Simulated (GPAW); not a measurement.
Set up this calculation in GPAW 26.7.0, as an ASE script.

- Task: equation of state
- Functional: LDA
- Potentials or basis: the program's PAW data sets (release 1.2.1) made for this functional
- Cutoff: 600 eV
- Basis: pw
- k mesh: 7 × 7 × 7
- Occupations: fermi-dirac, width 0.05 eV
- Spin: no spin polarisation
- Maxiter: 150
- Eos scales: [0.94, 0.96, 0.98, 1.0, 1.02, 1.04, 1.06]

The system is TaTi3.

```xyz
4
Lattice="0.0000 3.2665 3.2665 3.2665 0.0000 3.2665 3.2665 3.2665 0.0000" Properties=species:S:1:pos:R:3 pbc="T T T"
Ta    0.0000    0.0000    0.0000
Ti    3.2665    3.2665    3.2665
Ti    4.8998    4.8998    4.8998
Ti    1.6333    1.6333    1.6333
```

The cell comes from a database or a generator and needn't be the stable form of this composition.

These files were run (other wordings do the same):

run.py

```python
from ase import Atoms
from ase.eos import EquationOfState
from ase.io import Trajectory
from ase.units import GPa
from gpaw import GPAW, PW

atoms = Atoms(['Ta', 'Ti', 'Ti', 'Ti'],
              cell=[[0.0, 3.266528, 3.266528],
                    [3.266528, 0.0, 3.266528],
                    [3.266528, 3.266528, 0.0]],
              scaled_positions=[[0.0, 0.0, 0.0],
                                [0.5, 0.5, 0.5],
                                [0.75, 0.75, 0.75],
                                [0.25, 0.25, 0.25]],
              pbc=True)

traj = Trajectory('eos.traj', 'w')
volumes, energies = [], []
for x in [0.94, 0.96, 0.98, 1.0, 1.02, 1.04, 1.06]:
    a = atoms.copy()
    a.set_cell(atoms.cell * x**(1 / 3), scale_atoms=True)
    calc = GPAW(mode=PW(600),
                xc='LDA',
                kpts={'size': (7, 7, 7), 'gamma': True},
                occupations={'name': 'fermi-dirac', 'width': 0.05},
                nbands=45,
                convergence={'density': 1e-05, 'energy': 1e-05},
                maxiter=150,
                txt=f'eos-{x:.2f}.txt')
    a.calc = calc
    energies.append(a.get_potential_energy(force_consistent=True))
    volumes.append(a.get_volume())
    p = -a.get_stress()[:3].mean() / GPa
    calc.write(f'eos-{x:.2f}.gpw')
    traj.write(a)
    print(f'{x:.2f} {volumes[-1]:10.4f} A^3 {energies[-1]:14.6f} eV {p:9.3f} GPa', flush=True)

v0, e0, B = EquationOfState(volumes, energies, eos='birchmurnaghan').fit()
print(f'V0 = {v0:.4f} A^3, E0 = {e0:.6f} eV, B0 = {B / GPa:.2f} GPa')
```

Potentials or basis: the program's PAW data sets (release 1.2.1) made for this functional, pw.

Run with:

```bash
$ OMP_NUM_THREADS=1 python run.py
```

Results of the run:

```yaml
Equilibrium_volume: "16.17 Å³/atom (rough: see the caveat)"
Bulk_modulus: 140 GPa (rough)
```

Caveat: the minimum lies near or beyond the end of the volumes run.

It took 7.5 min on 1 thread of Arm Neoverse V1, with other jobs on the host, peak memory 0.36 GiB.
